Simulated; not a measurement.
Crystal: NaMgF3.

```
Mg Na F
1.0
     3.95084    0.00000    0.00000
     0.00000    3.95084    0.00000
     0.00000    0.00000    3.95084
Mg Na F
1 1 3
Cartesian
  1.9754 1.9754 1.9754
  0.0000 0.0000 0.0000
  0.0000 1.9754 1.9754
  1.9754 0.0000 1.9754
  1.9754 1.9754 0.0000
```

The cell comes from a database or a generator and needn't be the stable form of this composition.

Base run:

```yaml
Program: an electronic-structure code
Functional: LDA
Potentials_or_basis: built-in PAW
Cutoff: 420 eV
Density_cutoff: 1680 eV
k_mesh: 7 × 7 × 7
Occupations: fermi-dirac, width 0.05 eV
Spin: no spin polarisation
```

Its results: band gap on the k mesh 5.67 eV, indirect (least direct gap 6.09 eV); pressure -6.5 GPa.

Question: The run is repeated on the same cell with these changes: functional from LDA to PBEsol. What comes out?

Answer: Band gap on the k mesh 5.88 eV, indirect (least direct gap 6.29 eV); pressure -2.3 GPa.

PBEsol binds less tightly than LDA, so the same cell stands under more pressure.

Caveats: the PAW data sets come from PBE, with cores solved anew for the run's functional, which leaves a small shift of forces and pressure.

A k mesh can miss the band edges.

Not every run made on this cell is shown here.

Wall-clock times with 5 atoms in the input: PBEsol band structure, 4 s; LDA band structure, 5.2 s. They ran on 2 threads of AMD EPYC 7R43 (Zen 3). The times give a sense of scale, and aren't a controlled comparison. The hosts were shared, so the times are rough. The program was a development build.
